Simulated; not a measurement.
# BN: F on a N site

Aim: put F on a N site into a supercell of BN, relax it, and see where its spin, its levels and any extra charge sit.

Program: an electronic-structure code. Level of theory: DFT PBE, scalar-relativistic, plane waves, PAW. These are calculated values, not measurements.

### 1 The structure to begin with

The structure is trigonal, space group R3m (No. 160). Conventional cell: a = 2.502 Å, b = 2.502 Å, c = 10.119 Å, α = 90.00°, β = 90.00°, γ = 120.00°. Around B (site symmetry 3m) lie 3 N at 1.44 Å. Around N (site symmetry 3m) lie 3 B at 1.44 Å.

As a file:

```cif
data_structure
_symmetry_space_group_name_H-M 'R3m:H'
_symmetry_Int_Tables_number 160
_cell_length_a 2.5022
_cell_length_b 2.5022
_cell_length_c 10.1188
_cell_angle_alpha 90.000
_cell_angle_beta 90.000
_cell_angle_gamma 120.000
_cell_volume 54.87
loop_
_atom_site_label
_atom_site_type_symbol
_atom_site_symmetry_multiplicity
_atom_site_Wyckoff_symbol
_atom_site_fract_x
_atom_site_fract_y
_atom_site_fract_z
_atom_site_occupancy
B1 B 3 a 0.66667 0.33333 0.33301 1
N1 N 3 a 0.00000 0.00000 0.33276 1
```

The runs take a perfect supercell of 64 atoms; the defect goes to fractional position (0.666, 0.166, 0.166).

### 2 The perfect supercell

File input.yaml:

```yaml
crystal:
  lattice:
    - [-5.004487, -2.889342, 6.745869]
    - [5.004487, -2.889342, 6.745869]
    - [0.0, 5.778684, 6.745869]
  atoms:
    - { symbol: B, position: [0.999836, 0.499836, 0.499836] }
    - { symbol: B, position: [0.249836, 0.749836, 0.499836] }
    - { symbol: B, position: [0.249836, 0.499836, 0.749836] }
    - { symbol: B, position: [0.499836, 0.499836, 0.499836] }
    - { symbol: B, position: [0.749836, 0.749836, 0.499836] }
    - { symbol: B, position: [0.999836, 0.999836, 0.499836] }
    - { symbol: B, position: [0.249836, 0.249836, 0.499836] }
    - { symbol: B, position: [0.749836, 0.499836, 0.749836] }
    - { symbol: B, position: [0.999836, 0.749836, 0.749836] }
    - { symbol: B, position: [0.249836, 0.999836, 0.749836] }
    - { symbol: B, position: [0.999836, 0.499836, 0.999836] }
    - { symbol: B, position: [0.249836, 0.749836, 0.999836] }
    - { symbol: B, position: [0.249836, 0.499836, 0.249836] }
    - { symbol: B, position: [0.499836, 0.999836, 0.499836] }
    - { symbol: B, position: [0.749836, 0.249836, 0.499836] }
    - { symbol: B, position: [0.499836, 0.749836, 0.749836] }
    - { symbol: B, position: [0.749836, 0.999836, 0.749836] }
    - { symbol: B, position: [0.999836, 0.249836, 0.749836] }
    - { symbol: B, position: [0.499836, 0.499836, 0.999836] }
    - { symbol: B, position: [0.749836, 0.749836, 0.999836] }
    - { symbol: B, position: [0.999836, 0.999836, 0.999836] }
    - { symbol: B, position: [0.249836, 0.249836, 0.999836] }
    - { symbol: B, position: [0.749836, 0.499836, 0.249836] }
    - { symbol: B, position: [0.999836, 0.749836, 0.249836] }
    - { symbol: B, position: [0.249836, 0.999836, 0.249836] }
    - { symbol: B, position: [0.499836, 0.249836, 0.749836] }
    - { symbol: B, position: [0.499836, 0.999836, 0.999836] }
    - { symbol: B, position: [0.749836, 0.249836, 0.999836] }
    - { symbol: B, position: [0.499836, 0.749836, 0.249836] }
    - { symbol: B, position: [0.749836, 0.999836, 0.249836] }
    - { symbol: B, position: [0.999836, 0.249836, 0.249836] }
    - { symbol: B, position: [0.499836, 0.249836, 0.249836] }
    - { symbol: "N", position: [0.666381, 0.166381, 0.166381] }
    - { symbol: "N", position: [0.916381, 0.416381, 0.166381] }
    - { symbol: "N", position: [0.916381, 0.166381, 0.416381] }
    - { symbol: "N", position: [0.166381, 0.166381, 0.166381] }
    - { symbol: "N", position: [0.416381, 0.416381, 0.166381] }
    - { symbol: "N", position: [0.666381, 0.666381, 0.166381] }
    - { symbol: "N", position: [0.916381, 0.916381, 0.166381] }
    - { symbol: "N", position: [0.416381, 0.166381, 0.416381] }
    - { symbol: "N", position: [0.666381, 0.416381, 0.416381] }
    - { symbol: "N", position: [0.916381, 0.666381, 0.416381] }
    - { symbol: "N", position: [0.666381, 0.166381, 0.666381] }
    - { symbol: "N", position: [0.916381, 0.416381, 0.666381] }
    - { symbol: "N", position: [0.916381, 0.166381, 0.916381] }
    - { symbol: "N", position: [0.166381, 0.666381, 0.166381] }
    - { symbol: "N", position: [0.416381, 0.916381, 0.166381] }
    - { symbol: "N", position: [0.166381, 0.416381, 0.416381] }
    - { symbol: "N", position: [0.416381, 0.666381, 0.416381] }
    - { symbol: "N", position: [0.666381, 0.916381, 0.416381] }
    - { symbol: "N", position: [0.166381, 0.166381, 0.666381] }
    - { symbol: "N", position: [0.416381, 0.416381, 0.666381] }
    - { symbol: "N", position: [0.666381, 0.666381, 0.666381] }
    - { symbol: "N", position: [0.916381, 0.916381, 0.666381] }
    - { symbol: "N", position: [0.416381, 0.166381, 0.916381] }
    - { symbol: "N", position: [0.666381, 0.416381, 0.916381] }
    - { symbol: "N", position: [0.916381, 0.666381, 0.916381] }
    - { symbol: "N", position: [0.166381, 0.916381, 0.416381] }
    - { symbol: "N", position: [0.166381, 0.666381, 0.666381] }
    - { symbol: "N", position: [0.416381, 0.916381, 0.666381] }
    - { symbol: "N", position: [0.166381, 0.416381, 0.916381] }
    - { symbol: "N", position: [0.416381, 0.666381, 0.916381] }
    - { symbol: "N", position: [0.666381, 0.916381, 0.916381] }
    - { symbol: "N", position: [0.166381, 0.916381, 0.916381] }
basis:
  ecutwfc: 420
  fft_grid_basis: typed
kpoints:
  mp_grid: { grid: [3, 3, 3] }
hamiltonian:
  xc: pbe
  pseudopotentials: { kind: paw }
scf:
  occupations: { method: gaussian, width: 0.05 }
output:
  forces: true
  stress: false
  eigenvalues: true
  bader: false
  write_density: true
  volumetric_format: npy
```

Command:

```
$ dft run input.yaml --threads 4 --pin off --max-ram 10240MiB --backend cpu --events-out ev --progress --plain --runs-dir out
```

Output (excerpt; [...] marks lines left out):

```text
Warning: RAYON_NUM_THREADS=4 ignored (pool sized by the plan → 4); use --threads N
[...]
Pseudopotentials: kind: paw
Pseudopotential: B, paw, valence charge 3, recommended cutoff 420 eV (normal), B.paw
Pseudopotential: N, paw, valence charge 5, recommended cutoff 420 eV (normal), N.paw
Functional definition: PBE
[...]
Crystal: 64 atoms, lattice volume = 585.258 Å³
Basis set: ecut = 420 eV, 11429 PW (Γ), exchange–correlation on 120×120×120 points (8 copies of the dense FFT grid, shifted against one another)
Bands: 192, of which v1, the nominal top of the filled ones, is band 128 counted from 1 (127 counted from 0)
Symmetry: 192 space group operations
Space group: R3m (ITA 160), of the structure as read, at distance tolerance 8.4e-5 Å
[...]
SCF iter   6: F=-17357.064920 eV  HF=-17357.064920 eV  |F-HF|=4.39e-8  |Δ(HF+E_count)|=   6.11e-7  Δρ=2.23e-6  dr2=1.38e-8  ethr=3.91e-11  ⟨swp⟩=8.2  Hψ=3476  notcnv=0
[...]
SCF converged after 6 iterations
Free energy (F): -17357.064920 eV
[...]
E sigma→0 (E₀):  -17357.064920 eV
Fermi energy:    6.715662 eV
[...]
--- Forces (eV/Å), atoms counted from 1 ---
  atom   1  B     -0.00000000    -0.00000000    -0.00300745
  atom   2  B     -0.00000000    -0.00000000    -0.00300745
  atom   3  B     -0.00000000    -0.00000000    -0.00300745
  atom   4  B     -0.00000000    -0.00000000    -0.00300745
  atom   5  B     -0.00000000    -0.00000000    -0.00300745
  atom   6  B     -0.00000000    -0.00000000    -0.00300745
  atom   7  B     -0.00000000    -0.00000000    -0.00300745
  atom   8  B     -0.00000000    -0.00000000    -0.00300745
[...]
--- Band table (eV; the first three rows and the last of 6) ---
[...]
```

It took 25 s on 4 threads of Arm Neoverse N1, shared host; peak memory 2.3 GiB.

### 3 Relaxing the defect cell


input.yaml, as its differences from that of step 2:

```diff
@@ -19,3 +19,3 @@
     - { symbol: B, position: [0.249836, 0.499836, 0.249836] }
-    - { symbol: B, position: [0.499836, 0.999836, 0.499836] }
+    - { symbol: B, position: [0.5011515717, 0.9950367643, 0.4981880974] }
     - { symbol: B, position: [0.749836, 0.249836, 0.499836] }
@@ -24,5 +24,5 @@
     - { symbol: B, position: [0.999836, 0.249836, 0.749836] }
-    - { symbol: B, position: [0.499836, 0.499836, 0.999836] }
+    - { symbol: B, position: [0.5049144389, 0.4987851766, 0.9976902921] }
     - { symbol: B, position: [0.749836, 0.749836, 0.999836] }
-    - { symbol: B, position: [0.999836, 0.999836, 0.999836] }
+    - { symbol: B, position: [0.9942593052, 0.9994356594, 0.9951374212] }
     - { symbol: B, position: [0.249836, 0.249836, 0.999836] }
@@ -33,8 +33,8 @@
     - { symbol: B, position: [0.499836, 0.999836, 0.999836] }
-    - { symbol: B, position: [0.749836, 0.249836, 0.999836] }
+    - { symbol: B, position: [0.7477233976, 0.248860578, 1.0048521468], spin: 0.5 }
     - { symbol: B, position: [0.499836, 0.749836, 0.249836] }
-    - { symbol: B, position: [0.749836, 0.999836, 0.249836] }
+    - { symbol: B, position: [0.7465266828, 1.0078608706, 0.2507691129], spin: 0.5 }
     - { symbol: B, position: [0.999836, 0.249836, 0.249836] }
-    - { symbol: B, position: [0.499836, 0.249836, 0.249836] }
-    - { symbol: "N", position: [0.666381, 0.166381, 0.166381] }
+    - { symbol: B, position: [0.5007381841, 0.2452633447, 0.2477935746], spin: 0.5 }
+    - { symbol: F, position: [0.6667181655, 0.1654751303, 0.1681483065], spin: 0.5 }
     - { symbol: "N", position: [0.916381, 0.416381, 0.166381] }
@@ -42,6 +42,6 @@
     - { symbol: "N", position: [0.166381, 0.166381, 0.166381] }
-    - { symbol: "N", position: [0.416381, 0.416381, 0.166381] }
+    - { symbol: "N", position: [0.4137724037, 0.4119713341, 0.1680754287] }
     - { symbol: "N", position: [0.666381, 0.666381, 0.166381] }
-    - { symbol: "N", position: [0.916381, 0.916381, 0.166381] }
-    - { symbol: "N", position: [0.416381, 0.166381, 0.416381] }
+    - { symbol: "N", position: [0.9177053169, 0.9209652987, 0.1672536553] }
+    - { symbol: "N", position: [0.412928467, 0.165773458, 0.4167808197] }
     - { symbol: "N", position: [0.666381, 0.416381, 0.416381] }
@@ -50,3 +50,3 @@
     - { symbol: "N", position: [0.916381, 0.416381, 0.666381] }
-    - { symbol: "N", position: [0.916381, 0.166381, 0.916381] }
+    - { symbol: "N", position: [0.9156396172, 0.1635126624, 0.9172532444] }
     - { symbol: "N", position: [0.166381, 0.666381, 0.166381] }
@@ -55,3 +55,3 @@
     - { symbol: "N", position: [0.416381, 0.666381, 0.416381] }
-    - { symbol: "N", position: [0.666381, 0.916381, 0.416381] }
+    - { symbol: "N", position: [0.6703547842, 0.9107315701, 0.4142443744] }
     - { symbol: "N", position: [0.166381, 0.166381, 0.666381] }
@@ -61,3 +61,3 @@
     - { symbol: "N", position: [0.416381, 0.166381, 0.916381] }
-    - { symbol: "N", position: [0.666381, 0.416381, 0.916381] }
+    - { symbol: "N", position: [0.664628636, 0.4231157693, 0.9189209682] }
     - { symbol: "N", position: [0.916381, 0.666381, 0.916381] }
@@ -70,2 +70,4 @@
     - { symbol: "N", position: [0.166381, 0.916381, 0.916381] }
+magnetization:
+  spin_polarized: true
 basis:
@@ -83,5 +85,10 @@
   stress: false
-  eigenvalues: true
+  eigenvalues: false
   bader: false
-  write_density: true
+  write_density: false
   volumetric_format: npy
+  populations: true
+relax:
+  adjacent_minimum: "off"
+  max_steps: 30
+  f_tol: 0.05
```

Command:

```
$ dft run input.yaml --threads 4 --pin off --max-ram 10240MiB --backend cpu --events-out ev --progress --plain --runs-dir out
```

Output:

```text
settings of this run that can trade accuracy for cost: output.eigenvalues: false. Do not mix this run's numbers with those of runs without the same settings; the input reference describes each key
Warning: RAYON_NUM_THREADS=4 ignored (pool sized by the plan → 4); use --threads N
Engine: dft, aarch64-unknown-linux-gnu
Pseudopotentials: kind: paw
Pseudopotential: B, paw, valence charge 3, recommended cutoff 420 eV (normal), B.paw
Pseudopotential: F, paw, valence charge 7, recommended cutoff 420 eV (normal), F.paw
Pseudopotential: N, paw, valence charge 5, recommended cutoff 420 eV (normal), N.paw
Functional definition: PBE
  parameter kappa = 0.804
  parameter beta = 0.06672455060314922
  exchange = pbe_x(kappa = kappa, mu = beta*pi^2/3)
  correlation = pbe_c(beta = beta)
Crystal: 64 atoms, lattice volume = 585.258 Å³
Basis set: ecut = 420 eV, 11429 PW (Γ), exchange–correlation on 120×120×120 points (8 copies of the dense FFT grid, shifted against one another)
Bands: 194, of which v1, the nominal top of the filled ones, is band 129 counted from 1 (128 counted from 0)
Symmetry: 1 space group operations
Space group: P1 (ITA 1), of the structure as read, at distance tolerance 8.4e-5 Å
Magnetic group: BNS 1.1 (UNI 1), of the structure as read, at distance tolerance 8.4e-5 Å
k-points: 14 of 27 (time reversal used)
Non-local potential: B, projectors of the file, l = 0: 2, l = 1: 2, l = 2: 1
Non-local potential: F, projectors of the file, l = 0: 2, l = 1: 2, l = 2: 1
Non-local potential: N, projectors of the file, l = 0: 2, l = 1: 2, l = 2: 1
PAW form: soft (Blöchl's): semilocal exchange-correlation on the pseudo side does not see the compensation charge
PAW one-centre angular grid: B, 110 points (default); XC on 64 Gauss nodes
PAW one-centre angular grid: F, 110 points (default); XC on 64 Gauss nodes
PAW one-centre angular grid: N, 110 points (default); XC on 64 Gauss nodes
Starting moments: Σ|m| = 2 μB on 4 of 64 sites
Initial wavefunctions: pseudopotential atomic-orbital guess
Functional: x = pbe(κ = 0.804, μ = 0.2195149727645171), c = pbe(β = 0.06672455060314922)
SCF iter   1: F=—  HF=-17830.128636 eV  |F-HF|=—  |Δ(HF+E_count)|=         —  Δρ=8.47e-2 (↑8.47e-2 ↓7.79e-2)  dr2=1.91e2  dr2_m=4.86e-1  M=0.076 μB ∫|m|=0.267 μB  β_m=0.30  ethr=3.10e-3  ⟨swp⟩=6.2  Hψ=24879  notcnv=0  defer=471
preconditioner: auto → Kerker (q_TF=auto, 2.380 Å⁻¹)  [metal: Δε(μ)=0.001 eV  Ē_g=16.970 eV  σ=0.050 eV  W_gap=0.01  n_scr=142 (ndim 8)  ℏωp=24.7 eV  f_vac=0.000  D(μ)=27.89/eV (n_scr^D=258)]
spin=Collinear: Kerker preconditioning applied to the charge; magnetization (m = ρ↑ − ρ↓) channel mixes plain (no charge-response kernel on spin).
SCF iter   2: F=—  HF=-17797.174379 eV  |F-HF|=—  |Δ(HF+E_count)|=    3.30e1  Δρ=5.03e-2 (↑5.03e-2 ↓4.71e-2)  dr2=8.65e1  dr2_m=2.54e-1  M=0.120 μB ∫|m|=0.275 μB  β_m=0.30  ethr=3.10e-3  ⟨swp⟩=2.4  Hψ=10181  notcnv=0  defer=1545
SCF iter   3: F=—  HF=-17774.929450 eV  |F-HF|=—  |Δ(HF+E_count)|=    2.22e1  Δρ=2.46e-2 (↑2.45e-2 ↓2.46e-2)  dr2=2.35e1  dr2_m=1.16e-1  M=0.285 μB ∫|m|=0.424 μB  β_m=0.30  ethr=3.10e-3  ⟨swp⟩=4.0  Hψ=10449  notcnv=0  defer=1558
SCF iter   4: F=—  HF=-17768.790555 eV  |F-HF|=—  |Δ(HF+E_count)|=    6.14e0  Δρ=1.27e-2 (↑1.25e-2 ↓1.27e-2)  dr2=4.37e0  dr2_m=5.33e-2  M=0.338 μB ∫|m|=0.463 μB  β_m=0.30  ethr=3.10e-3  ⟨swp⟩=5.3  Hψ=12077  notcnv=0  defer=1553
SCF iter   5: F=—  HF=-17768.054742 eV  |F-HF|=—  |Δ(HF+E_count)|=   7.36e-1  Δρ=7.11e-3 (↑7.11e-3 ↓5.81e-3)  dr2=1.30e0  dr2_m=2.76e-2  M=0.882 μB ∫|m|=0.934 μB  β_m=0.30  ethr=1.69e-3  ⟨swp⟩=3.4  Hψ=8276  notcnv=0  defer=1565
SCF iter   6: F=—  HF=-17767.994722 eV  |F-HF|=—  |Δ(HF+E_count)|=   6.00e-2  Δρ=6.00e-3 (↑6.00e-3 ↓4.84e-3)  dr2=5.44e-1  dr2_m=3.20e-2  M=1.361 μB ∫|m|=1.399 μB  β_m=0.30  ethr=5.03e-4  ⟨swp⟩=3.2  Hψ=5636  notcnv=0  defer=1565
[... 158 lines left out ...]
    - { symbol: N, position: [0.6620986634974969, 0.4334944938763655, 0.4144866269549434] }
    - { symbol: N, position: [0.9216551478811668, 0.6514575566125617, 0.4213815613104358] }
    - { symbol: N, position: [0.6597830606007999, 0.18080795787531112, 0.6617101982023572] }
    - { symbol: N, position: [0.9215051479868634, 0.40178468805084777, 0.671216903298974] }
    - { symbol: N, position: [0.9289462963067936, 0.15784372230155275, 0.9262257939495813] }
    - { symbol: N, position: [0.1704391066546392, 0.6497472395537096, 0.16879596945147046] }
    - { symbol: N, position: [0.40521925547150994, 0.9260130563896065, 0.15796365000748708] }
    - { symbol: N, position: [0.16919840614044043, 0.39964062951908325, 0.4188914837748793] }
    - { symbol: N, position: [0.4063128978434447, 0.677278886462076, 0.40878996693087455] }
    - { symbol: N, position: [0.673682668265495, 0.9041288733784292, 0.42574992514170473] }
    - { symbol: N, position: [0.1712213504876222, 0.15100339401196686, 0.6702326302869626] }
    - { symbol: N, position: [0.40690683734734534, 0.42776807056492105, 0.659121950850675] }
    - { symbol: N, position: [0.6669254944678996, 0.6471244045227658, 0.667549320053976] }
    - { symbol: N, position: [0.9075927601496776, 0.9291157859406749, 0.6601935932603343] }
    - { symbol: N, position: [0.40587481459950586, 0.1769922710412421, 0.9081175392506091] }
    - { symbol: N, position: [0.6726484597488881, 0.40375714499833726, 0.922602268236393] }
    - { symbol: N, position: [0.9085889648984742, 0.6797928457097973, 0.9108738724077937] }
    - { symbol: N, position: [0.1562039274765631, 0.9275864110757793, 0.4088145071953646] }
    - { symbol: N, position: [0.1559740504715938, 0.677086554546585, 0.658448411702999] }
    - { symbol: N, position: [0.4181505721669878, 0.898192572936852, 0.6678904674350218] }
    - { symbol: N, position: [0.15783956312189418, 0.4288244670107027, 0.9100873090220408] }
    - { symbol: N, position: [0.41927721061390155, 0.649151677649985, 0.9188679861879308] }
    - { symbol: N, position: [0.6581297011190708, 0.9292835433858537, 0.9106610724120785] }
    - { symbol: N, position: [0.17125039388820973, 0.9013504737273279, 0.9207615112618052] }
--- Löwdin populations: 64 sites ---
  site symbol       q [e]    m [muB]
     0      B      2.6000     0.0052
     1      B      2.6105     0.0022
     2      B      2.6116     0.0016
     3      B      2.6084     0.0015
     4      B      2.5948     0.0211
     5      B      2.6324     0.0325
     6      B      2.5994     0.0263
     7      B      2.5951     0.0057
     8      B      2.6101     0.0023
     9      B      2.6029     0.0111
    10      B      2.6183     0.0017
    11      B      2.6024     0.0133
    12      B      2.6028     0.0276
    13      B      2.6069     0.0600
    14      B      2.6080     0.0002
    15      B      2.6038     0.0147
    16      B      2.6073     0.0015
    17      B      2.5932     0.0036
    18      B      2.5930     0.0196
    19      B      2.6056     0.0017
    20      B      2.6176     0.0556
    21      B      2.6132     0.0010
    22      B      2.6111     0.0009
    23      B      2.5949     0.0184
    24      B      2.6128     0.0008
    25      B      2.6117     0.0020
    26      B      2.6106     0.0079
    27      B      2.4565     0.0548
    28      B      2.6072     0.0040
    29      B      2.6952     0.6504
    30      B      2.6154     0.0038
    31      B      2.7591     0.7968
    32      F      7.1802     0.0544
    33      N      5.3378    -0.0001
    34      N      5.3318     0.0342
    35      N      5.3375     0.0037
    36      N      5.3325     0.0008
    37      N      5.3372     0.0024
    38      N      5.3386     0.0002
    39      N      5.3308    -0.0037
    40      N      5.3369     0.0003
    41      N      5.3389     0.0012
    42      N      5.3381     0.0022
    43      N      5.3347     0.0001
    44      N      5.3455    -0.0043
    45      N      5.3302    -0.0021
    46      N      5.3328     0.0103
    47      N      5.3348     0.0006
    48      N      5.3376     0.0009
    49      N      5.3364     0.0050
    50      N      5.3334     0.0010
    51      N      5.3383     0.0004
    52      N      5.3314    -0.0029
    53      N      5.3353     0.0046
    54      N      5.3355     0.0062
    55      N      5.3443    -0.0009
    56      N      5.3379     0.0002
    57      N      5.3341     0.0041
    58      N      5.3377     0.0007
    59      N      5.3329    -0.0036
    60      N      5.3373     0.0004
    61      N      5.3316    -0.0024
    62      N      5.3371     0.0034
    63      N      5.3319    -0.0019
  spilling = 0.007354 (of n_electrons = 258.000000)
settings of this run that can trade accuracy for cost: output.eigenvalues: false. Do not mix this run's numbers with those of runs without the same settings; the input reference describes each key
```

Wall time 48 min (4 threads of Arm Neoverse N1, shared host); peak memory 3.9 GiB.

```
step  energy from step 1 (eV)  largest force component (eV/Å)
   1                    0.000                           8.644
   2                   -2.213                           4.931
   3                   -3.501                           1.445
   4                   -3.898                           1.384
   5                   -4.093                           1.264
   6                   -4.122                           0.449
   7                   -4.220                           0.441
   8                   -4.263                           0.239
   9                   -4.324                           0.215
  10                   -4.338                           0.568
  11                   -4.363                           0.202
  12                   -4.342                           0.529
  13                   -4.377                           0.075
  14                   -4.369                           0.087
  15                   -4.379                           0.037
```

(Continued in part 2 of 4.)
